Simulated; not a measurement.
Debugging a breakdown of dispersion, smearing and cutoff terms of Tl2S, space group P-3m1 (unnamed code through its Python package).

`run_terms.py`
```python
"""Taking single terms out of the free energy of Tl2S."""

import dft

xtal = (
    dft.Lattice.from_parameters(4.05, 4.05, 6.063333, alpha=90, beta=90, gamma=120)
    .space_group(164)
    .atom("Tl", (1 / 3, 2 / 3, 0.7258))
    .atom("S", (0.0, 0.0, 0.0))
)

calc = (
    xtal.calculation()
    .kpoints(mesh=(6, 6, 4))
    .occupations("fixed")
)
with_term = calc.functional("pbesol", dispersion="d3bjatm").basis(340).cutoff_correction(490).run(threads=1, pin="off").report
without = calc.functional("pbesol").basis(340).run(threads=1, pin="off").report
finer = calc.functional("pbesol").basis(490).run(threads=1, pin="off").report
removed = dft.free_energy_without(with_term, dft.EnergyTerm.DISPERSION)
print(f"dispersion term            {with_term['components']['e_disp']:.5f} eV")
print(f"F less dispersion          {removed:.5f} eV, run without it {without['free_energy_ev']:.5f} eV")
print(f"F less smearing term       {dft.free_energy_without(without, dft.EnergyTerm.SMEARING):.5f} eV")
print(f"estimated gain to 490 eV   {with_term['cutoff_correction']['energy_ev']:.5f} eV, found {finer['free_energy_ev'] - without['free_energy_ev']:.5f} eV")
```

`python run_terms.py` gives:
```text
DeckWarning: basis.ecutwfc = 340 eV is below the records' recommended 420 eV, and the density's cutoff is lower with it unless basis.ecutrho_ratio is high enough to keep the records' density cutoff: compare with a run at a higher cutoff
RunWarning: iter 1: σ=0 fill of 16 bands saw a band overlap (occupied 8.6105 eV > unoccupied 7.5723 eV) — on an unconverged iterate often a transient of an unconverged empty band; one that stands at the close is told there (band_overlap_at_count); if the run fails to converge, the spectrum is likely genuinely metallic [...]
RunWarning: the bands overlap at the fill by count (16 filled at each k-point of a channel): the highest filled level, 8.550276 eV at k-index 0, stands 0.9930 eV over the lowest empty one, 7.557299 eV at k-index 11, so that a fill of the lowest levels lies lower and no gap is reported. A metal, or a carrier in a [...]
dispersion term            -0.86163 eV
F less dispersion          -23477.10145 eV, run without it -23477.10145 eV
F less smearing term       -23477.10145 eV
estimated gain to 490 eV   -0.01296 eV, found -0.01305 eV
```
(Warnings from the package without file and line, shortened, repeats left out.)

No error stopped it. What is wrong with the input all the same?

The fault: fixed occupations, though the bands overlap at this level of theory. The correction:

```diff
--- before
+++ after
@@ -14,3 +14,3 @@
     .kpoints(mesh=(6, 6, 4))
-    .occupations("fixed")
+    .occupations("fermi_dirac", width=0.1)
 )
```

The mended script runs so:

Output of `python run_terms.py`:
```text
DeckWarning: basis.ecutwfc = 340 eV is below the records' recommended 420 eV, and the density's cutoff is lower with it unless basis.ecutrho_ratio is high enough to keep the records' density cutoff: compare with a run at a higher cutoff
dispersion term            -0.86163 eV
F less dispersion          -23477.12588 eV, run without it -23477.12588 eV
F less smearing term       -23477.11614 eV
estimated gain to 490 eV   -0.01298 eV, found -0.01308 eV
```
(Warnings from the package without file and line.)

Total energies depend on the potentials; only differences at equal settings carry meaning. A total without «per atom» is that of the whole cell that was run. The cutoff lies under the one recommended for these potentials in some of the runs. Dispersion corrections can be off by several per cent in the lattices of metals, and by several GPa in the pressure at a fixed cell. For a metal this k-point mesh is coarse: on a finer one energies can move by several to tens of meV an atom and pressures by half a GPa or more, differences at one mesh by less. Spin-orbit coupling, which matters for elements this heavy, is left out. The structure is a deposited one; some such entries were measured under pressure or heat, so a shift against it needn't be the functional's error alone. Finished in 6.7 s on 1 thread of Arm Neoverse V2, with other jobs on the host, peak memory 0.4 GiB.
